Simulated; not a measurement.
## BaAu2 under strains and displacements

Theory: DFT PBE, scalar-relativistic, plane waves, PAW.

Settings: cutoff 420 eV, Γ-centred mesh 12×12×10 on the computed 3-atom cell, Gaussian smearing of 0.10 eV; no spin polarisation.

Reference cell:

```
Ba Au
1.0
     4.80400    0.00000    0.00000
    -2.40200    4.16039    0.00000
     0.00000    0.00000    4.11900
Ba Au
1 2
Direct
  0.00000 0.00000 0.00000
  0.33333 0.66667 0.50000
  0.66667 0.33333 0.50000
```

Each variant moves atoms of this cell by the vectors given, if any (Å), and then applies a symmetric strain (tensor components, Cartesian axes). The reference cell isn't relaxed at this level. Energies are per atom at zero smearing, counted from the lowest variant. Pressure is positive in compression.

1. strain (xx yy zz yz xz xy, %) -4.16 -4.16 1.84 0.00 0.00 0.00
2. strain (xx yy zz yz xz xy, %) 3.36 3.36 -5.64 0.00 0.00 0.00
3. strain (xx yy zz yz xz xy, %) -2.09 -2.09 0.91 0.00 0.00 0.00
4. strain (xx yy zz yz xz xy, %) 0.65 0.65 6.65 0.00 0.00 0.00

Task: Order the variants by energy, lowest first.

Result: 4 (0.0 meV/atom), 2 (17.5 meV/atom), 3 (44.0 meV/atom), 1 (104.6 meV/atom).

Task: Order them by pressure, highest first.

Result: 1 (9.92 GPa), 3 (6.18 GPa), 2 (0.97 GPa), 4 (-0.22 GPa).

Spin–orbit coupling is left out, which can shift energies with elements as heavy as these.

Time and hardware: 4 timed runs behind this (PBE single point; inputs of 3 atoms) needed 28 to 39 s of wall time each, on one thread (processor not recorded). The program was a development build.
